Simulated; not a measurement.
# Settings and field gradients in LuPO₄

Cell: a structure deposited in the COD (listed for 1173 K), taken as it stands.

Space group I4_1/amd:1 (No. 141); a = 6.8249, c = 5.9932 Å.

| site | Wyckoff | site symmetry | x | y | z |
| --- | --- | --- | --- | --- | --- |
| Lu | 4a | -4m2 | 0.0000 | 0.5000 | 0.2500 |
| P | 4b | -4m2 | 0.0000 | 0.0000 | 0.5000 |
| O | 16h | .m. | 0.0000 | 0.1760 | 0.3417 |

One atom of each set is listed; the run and its k-mesh use a cell of 12 atoms with edges of 5.68, 5.68, 5.68 Å.

Reference run. The numbers come from a DFT calculation (PBE, plane waves and PAW, scalar-relativistic, 420 eV cutoff, Γ-centred 5×5×5 k-points, Fermi–Dirac smearing 0.02 eV).

It gives V_zz (10²¹ V/m²) O 8.76 (η 0.27), Lu -3.59 (η 0.00), P -0.48 (η 0.00). Each of these runs changes the input as listed (caps on SCF iterations aside):

A. scf.algorithm: not typed → direct_min
B. total_charge: not typed → -1
C. kpoints.mp_grid.shift: not typed → [0.5, 0.5, 0.5]

Q: Which of these changes matter for the gradients?

A: 

| run | O V_zz (η) | Lu V_zz (η) | P V_zz (η) | largest change of a gradient tensor, all atoms | note |
| --- | --- | --- | --- | --- | --- |
| A | 8.76 (0.27) | -3.59 (0.00) | -0.48 (0.00) | 0.00 | converged |
| B | 8.64 (0.27) | 3.59 (0.00) | 0.12 (0.00) | 7.18 | converged; cell charge -1 on a uniform background; no gap left; odd number of electrons without spin polarisation |
| C | 8.76 (0.27) | -3.59 (0.00) | -0.48 (0.00) | 0.00 | converged |

Run B moves them most, on Lu (V_zz from -3.59 to 3.59).

On the reference run: The calculated pressure of 5 GPa (PBE) comes partly from the unrelaxed atoms: it is 2.4 GPa once they are relaxed in the same cell. The largest force is 1.2 eV/Å, so the atoms aren't at the calculated equilibrium and relaxing them would move these values. Without spin–orbit coupling the gradients at and beside Lu can be off by some per cent, at some sites by more.

Timing: 5 timed runs behind this (inputs of 12 atoms) took 19 to 51 s of wall time each (median 26 s), on one thread of Arm Neoverse V1. Launch command: `dft run input.yaml --threads 1 --pin off --max-ram 2560MiB --backend cpu --events-out ev --progress --plain --runs-dir out`. The hosts were shared, so the times are rough. The program was a development build.
